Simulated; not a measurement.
How settings move the results for GdTl

```yaml
crystal:
  lattice:
    - [3.81356, 0.00000, 0.00000]
    - [0.00000, 3.81356, 0.00000]
    - [0.00000, 0.00000, 3.81356]
  atoms:
    - { symbol: Gd, position: [0.00000, 0.00000, 0.00000] }
    - { symbol: Tl, position: [0.50000, 0.50000, 0.50000] }
```

Atoms are numbered in the order listed.

The cell is the one relaxed in the Materials Project (mp-19966), not relaxed further here; entries there can be hypothetical.

Where the f shell is localised, expect the real compound to differ from this run without U.

The magnetic state is the one reached from the start moments; no search over orders was made, so it needn't be the ground state.

No spin–orbit coupling, which matters for the heavy atoms here.

Level of theory: DFT, LDA, PAW with the program's default frozen-core files, scalar-relativistic.

Numerical set-up: a Γ-centred 10×10×10 k mesh, Fermi–Dirac smearing of 0.05 eV, cutoff 420 eV, spin-polarised from start moments Gd1 7 μB; the PAW files were made with PBE, and the program remakes their frozen cores for this functional. One setting is then changed at a time.

P includes the program's estimate of the Pulay (finite-basis) term, listed apart; without it the pressure would be far more sensitive to the cutoff.

| PAW cutoff (eV) | free energy less the base's (meV/atom) | P (GPa) | Pulay term in P (GPa) | moment (μB) |
| --- | --- | --- | --- | --- |
| 420 (base) | 0.0 | -3.75 | 0.04 | 7.193 |
| 250 | 1390 | -2.13 | 53.42 | 6.943 |
| 300 | 137 | -3.50 | 8.41 | 7.162 |
| 500 | -1.2 | -3.76 | 0.01 | 7.193 |
| 600 | -1.6 | -3.76 | 0.01 | 7.193 |
| 800 | -1.8 | -3.76 | 0.00 | 7.193 |

Time and hardware: 6 timed runs behind this (inputs of 2 atoms) took 11 to 32 s of wall time each (median 22 s), on one thread of Arm Neoverse V1 (where recorded). Some hosts were shared, so the times are rough. The program was a development build.
